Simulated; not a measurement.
# What holds solid Ga2Cl6 together

Theory: DFT PBE+D3(BJ), scalar-relativistic, plane waves, PAW.

Settings: cutoff 420 eV, Γ-centred mesh 4×4×4 on the computed 8-atom cell, Gaussian smearing of 0.02 eV; no spin polarisation.

```xyz
8
Lattice="6.9019 0.0007 0.0020 3.4490 6.0308 0.0037 3.4467 1.9092 5.7028" Properties=species:S:1:pos:R:3 pbc="T T T"
Ga   10.3479    6.3720    5.2203
Ga    3.4497    1.5686    0.4882
Cl    5.2528    6.0298    0.0053
Cl    8.5447    1.9109    5.7031
Cl    6.8956    4.9700    4.6552
Cl    6.9019    2.9707    1.0533
Cl    3.4503    2.0595    2.5526
Cl   10.3473    5.8812    3.1558
```

The relaxed cell holds 1 Ga2Cl6 at 237.3 Å³ each. Per molecule the crystal lies 0.8296 eV below the molecule frozen in its crystal shape, and that shape lies 0.0105 eV above the relaxed free molecule.

Q: Put the lattice energy together, estimate the enthalpy of sublimation and the cohesive energy density, and say what binds the crystal.

A: E_latt = −0.8296 + 0.0105 = -0.8191 eV = -79.0 kJ/mol: the molecule pays 1.3 % of its binding as strain. For rigid molecules with classical lattice modes the gas has 3 RT of translation and rotation plus RT of pV, the crystal 6 RT in its lattice modes, so ΔH_sub ≈ −E_latt − 2RT = 79.0 − 5.0 = 74.0 kJ/mol at 298 K (a solid that melts lower is measured colder, with a smaller RT term). The cohesive energy density is −E_latt per molar volume, 79.0 kJ/mol / 142.9 cm³/mol = 553 MPa, and its root, 24 MPa^½, is the solid's counterpart of a solubility parameter (the liquid's is smaller). The D3 term adds -0.822 eV between molecules, 99 % of the binding at this geometry: the functional alone binds little or not at all here. The share depends on the functional that the correction is paired with. The Kohn–Sham gap is 4.78 eV in the free molecule, 4.75 eV in the molecule frozen in its crystal shape and 4.01 eV on the crystal's mesh. From the frozen molecule to the crystal it shows a narrowing, by band width and the neighbours' field; the polarisation that lowers true ionisation gaps in solids isn't in these levels.

Quantum lattice modes, thermal expansion and changes of the internal vibrations are left out, each worth up to a few kJ/mol.

Cost: 3 runs of about 1.8 core-minutes in all, on Intel Xeon Platinum 8581C (Emerald Rapids) (shared hosts).